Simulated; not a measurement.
## TaNO (P2_1/c): the band gap by level of theory

All numbers come from a plane-wave code. No magnetic order and no zero-point or thermal motion.

The cell is TaNO (P2_1/c) from a database of computed structures; cell and atoms were relaxed with r2SCAN. It is monoclinic, P2_1/c (No. 14); a = 4.972 Å, b = 5.035 Å, c = 5.186 Å, β = 99.6° in the conventional setting, 10.67 Å³ an atom. Ta is surrounded by 3 O at 2.01–2.16 Å and 4 N at 2.05–2.17 Å; N is surrounded by 4 Ta at 2.05–2.17 Å; O is surrounded by 3 Ta at 2.01–2.16 Å.

```
Ta N O
1.0
     4.97187    0.00000   -0.00334
     0.00000    5.03488    0.00000
    -0.86487    0.00000    5.11332
Ta N O
4 4 4
Direct
  0.29301 0.45474 0.71609
  0.70699 0.95474 0.78391
  0.70699 0.54526 0.28391
  0.29301 0.04526 0.21609
  0.44434 0.74402 0.97890
  0.55566 0.24402 0.52110
  0.55566 0.25598 0.02110
  0.44434 0.75598 0.47890
  0.06218 0.32577 0.34697
  0.93782 0.82577 0.15303
  0.93782 0.67423 0.65303
  0.06218 0.17423 0.84697
```

On this one geometry the levels give:
```tsv
level	k mesh	gap (eV)	kind	edges	least direct gap (eV)
PBE	6×6×6	1.98	indirect	Γ–Z (0.67) → Y₂	2.22
PBE+SOC	6×6×6	1.98	indirect	Γ–Z (0.67) → Y₂	2.20
r2SCAN	6×6×6	2.34	indirect	Γ–Z (0.67) → Y₂	2.58
HSE06	4×4×4	3.14	indirect	Γ–Z (0.67) → Y₂	3.38
PBE0	4×4×4	3.88	indirect	Γ–Z (0.67) → Y₂	4.11
```
PBE: smearing of 0.02 eV; the others have fixed occupations.
Wave cutoffs: 420 eV, 500 eV (r2SCAN).
Points off the special ones are mesh points or PBE's searched band edges, reused at the other levels.

The HSE06 gap is indirect, 3.14 eV (Γ–Z (0.67 of the way from Γ) to Y₂), below the direct gap of 3.38 eV at Y₂. Spin-orbit coupling changes the PBE gap by -0.008 eV, to 1.98 eV.

r2SCAN covers 31 % of the step from PBE to HSE06. For gaps to 0.1 eV, spin-orbit coupling (up to 0.020 eV on PBE's least or direct gap) can be left out. All these functionals give a gap of the same kind, indirect.

r2SCAN (ground state on 4×4×4): The clamped-ion dielectric constant comes out as a tensor with principal values 7.12, 7.87, 8.70. Born charges, averaged over directions: Ta +6.36, N -3.45, O -2.91 e. The program notes that the ground state's band table doesn't vouch for all the bands that the response reads.

On the PBEsol cell (a = 4.953 Å, b = 5.023 Å, c = 5.172 Å, β = 99.8°), with PBEsol: The zone-centre optical frequencies run from 131 to 828 cm⁻¹, none imaginary (the rest of the zone wasn't tested). The long-range field leaves the highest mode where it is. The program warns that the force constants, and all that is formed from them, aren't settled on this k mesh. The electronic dielectric tensor ε∞ is a tensor with principal values 7.93, 8.88, 9.84. With the ions relaxed, ε⁰ is a tensor with principal values 20.2, 24.1, 34.3. Born charges, averaged over directions: Ta +6.40, N -3.49, O -2.91 e. The program notes that the ground state's band table doesn't vouch for all the bands that the response reads.

Only the levels marked +SOC include spin-orbit coupling.

The meshes of the hybrids are coarse, so their gaps aren't converged to the digits shown.

Run times: 10 timed runs behind this took 9.2 s to 2.1 min of wall time each (median 39 s), on one NVIDIA H100 GPU, with 2 threads of AMD EPYC 7R13 (Zen 3). Among them: PBE band structure, 9.2 s; r2SCAN single point, 11 s; r2SCAN relaxation, 38 s; PBE relaxation, 40 s; HSE06 single point, 1.8 min; PBE0 single point, 2.1 min. Each time covers all that its run computed. The hosts were shared, and the program was a development build.
